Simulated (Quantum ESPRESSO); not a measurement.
Runs of Quantum ESPRESSO 7.5 on LaSb. It takes space group Fm-3m (No. 225, cubic). The conventional cell has a = 6.490 Å, b = 6.490 Å, c = 6.490 Å, α = 90.00°, β = 90.00°, γ = 90.00°. La (site symmetry m-3m) is surrounded by 6 Sb at 3.25 Å. Around Sb (site symmetry m-3m) lie 6 La at 3.25 Å. 

```csv
task,level,potentials or basis,cell,k mesh,cutoff (eV),smearing,iterations,diagonalization,mixing ndim,form of the LDA correlation,other keys,mesh quality,gap on the mesh (eV),pressure (GPa)
energy-loss spectrum,PBEsol,SPMS 1.0 PBE,as given,4 × 4 × 4,857,cold 0.272 eV,300,rmm-paro,2,-,diagonalization = rmm-paro; ecut_scale = 0.9; mixing_ndim = 2,coarse,none,(a)
energy-loss spectrum,PBEsol,SG15 PBE 1.2,as given,"2 × 2 × 2, shifted",952,cold 0.136 eV,400,-,-,-,-,coarse,-,-0.9
phonons,PBE,GBRV 1.5 PBE,relaxed,7 × 7 × 7,612,gaussian 0.272 eV,-,-,-,-,-,not flagged,none,0.0
phonons,PBEsol,GBRV 1.5 PBEsol,relaxed,7 × 7 × 7,612,methfessel-paxton 0.2 eV,-,-,-,-,-,not flagged,none,0.0
phonons,LDA,GBRV 1.5 LDA,relaxed,7 × 7 × 7,612,gaussian 0.2 eV,-,-,-,PZ81,-,not flagged,none,0.0
```

Alike in all rows: no spin polarisation.

Question: Estimate the missing entries.

Answer: (a) -0.8.

Caveats: some runs use coarse meshes; the potentials were made for another functional, which shifts forces and pressure (some runs); the Lanczos chain is short for so many electrons, so humps in the spectrum may be artefacts (some runs); the wave vector is under the mesh spacing, so the intraband response is poorly sampled (some runs); this smearing can shift energies of a crystal with a gap (some runs).

A k mesh can miss the band edges, and the runs leave out spin-orbit coupling on La, Sb.

A gap of «none» marks a metal or a gap under the smearing width.

Time and hardware: 5 timed runs behind this took 3 to 9.5 min of wall time each (median 9.2 min), on one thread of Arm Neoverse V1 or Arm Neoverse V2. For example: LDA phonon run, 9.2 min; PBEsol phonon run, 9.3 min; PBE phonon run, 9.5 min. This isn't a like-for-like benchmark. The hosts were shared with other jobs, which can slow a run.
